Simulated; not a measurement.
**Ta$_{2}$O$_{5}$ under pressure: fit and missing row**

Ta$_{2}$O$_{5}$, P2/m, a = 3.839 Å, b = 3.860 Å, c = 6.779 Å, β = 106.4°. The structure is a Materials Project entry; whether it is the stable form wasn't checked. The program: PBEsol, PAW, 420 eV, Γ-centred 8×8×4 mesh on 7 atoms, Gaussian smearing 0.02 eV; no spin polarisation. Cell and atoms are relaxed at each pressure, and no other structure is tried, so the rows at high pressure may lie past a change of phase.

| V (Å³/atom) | P (GPa) |
| --- | --- |
| ? | 30.01 |
| 12.990 | 14.99 |
| 13.326 | 8.00 |
| 13.594 | 3.01 |
| 13.769 | 0.01 |
| 13.958 | -3.00 |

Take V0 = 13.769 Å³/atom, count pressures from its P0 = 0.01 GPa, fit the third-order Birch–Murnaghan form to the other rows, and predict the missing volume.

With the Eulerian strain f = ½[(V0/V)^(2/3) − 1] and y = (P − P0)/[3f(1 + 2f)^(5/2)], the form is the line y = B0 + 1.5 B0 (B0′ − 4) f. Rows (f, y): 0.01980, 228.9; 0.01102, 228.9; 0.00428, 228.7; -0.00452, 227.1. Means f = 0.007645, y = 228.40; Σ(Δf)² = 0.0003184, ΣΔfΔy = 0.02257; the slope is their ratio. y = 227.9 + 70.88 f GPa, so B0 = 227.9 GPa and B0′ = 4 + 2 × (70.88)/(3 × 227.9) = 4.21. P = 30.01 GPa is met at f = 0.03640 (y = 230.48), so V = V0 (1 + 2f)^(−3/2) = 12.392 Å³/atom. The run gave 10.741 Å³/atom, so the fit is 1.651 Å³/atom too high, 51 % of the span of the series, against an rms of 0.0007 Å³/atom on the fitted rows. The row lies outside the fitted range. A fourth-order term fitted to the same rows gives P = 79.66 GPa at this row's volume (the line 95.73, the run 30.01), which recovers part of the miss.

Spin–orbit coupling is left out, which can shift energies with elements as heavy as these.

Timing: 12 of the runs behind this (inputs of 7 atoms) took 20 s to 3.5 min of wall time each (median 35 s), on 2 to 4 threads of Intel Xeon Platinum 8375C (Ice Lake) or Intel Xeon at 2.5 GHz (Skylake/Cascade Lake). For example: PBEsol cell relaxation, 2.4 min on 4 threads. Launch command of the longest: `dft run input.yaml --threads 2 --pin off --max-ram 5120MiB --backend cpu --events-out ev --progress --plain --runs-dir out`. The hosts were shared with other jobs. The program was a development build.
